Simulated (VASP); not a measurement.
Crystal: BaSn2.

```xyz
3
Lattice="4.6520 0.0000 0.0000 -2.3260 4.0288 0.0000 0.0000 0.0000 5.5460" Properties=species:S:1:pos:R:3 pbc="T T T"
Ba    0.0000    0.0000    2.7730
Sn    2.3260    1.3429    4.9744
Sn    0.0000    2.6858    0.5716
```

```yaml
Program: VASP 6.6.1
Task: relaxation of cell and atoms
Functional: LDA
Potentials_or_basis: VASP PAW LDA potentials, release 64 (Ba_sv, Sn_d)
Cutoff: 600 eV
k_mesh: 9 × 9 × 7
Occupations: methfessel-paxton, width 0.1 eV
Spin: no spin polarisation
```

At the start: pressure -1.2 GPa; volume 34.65 Å³/atom.

Task: Where does the relaxation end?

Result: Over 7 steps the energy falls by 5.4 meV/atom and the volume is 33.49 Å³/atom (-3.3 %); space group P-3m1 (No. 164, to 0.05 Å).

The path:
| step | energy change (eV) | largest force (eV/Å) | pressure (GPa) | volume (Å³) |
| --- | --- | --- | --- | --- |
| 1 | 0.0000 | 0.0209 | -1.15 | 103.94 |
| 2 | -0.0116 | 0.0401 | 0.29 | 100.24 |
| 3 | -0.0119 | 0.0379 | 0.07 | 100.77 |
| 4 | -0.0141 | 0.0249 | 0.07 | 100.69 |
| 5 | -0.0158 | 0.0093 | 0.02 | 100.57 |
| 6 | -0.0152 | 0.0187 | -0.04 | 100.32 |
| 7 | -0.0161 | 0.0005 | -0.02 | 100.48 |

Final structure:
```yaml
crystal:
  lattice:
    - [4.64747, 0.00000, 0.00000]
    - [-2.32373, 4.02482, 0.00000]
    - [0.00000, 0.00000, 5.37174]
  atoms:
    - { symbol: Ba, position: [0.00000, 0.00000, 0.50000] }
    - { symbol: Sn, position: [0.66667, 0.33333, 0.89567] }
    - { symbol: Sn, position: [0.33333, 0.66667, 0.10433] }
```

Timing: the LDA cell relaxation behind this (3 atoms in its input) took 11 min of wall time on one MPI rank of Intel Xeon Platinum 8488C (Sapphire Rapids). Command: `mpirun -np 1 vasp_std > vasp.out`. The host was shared with other jobs.
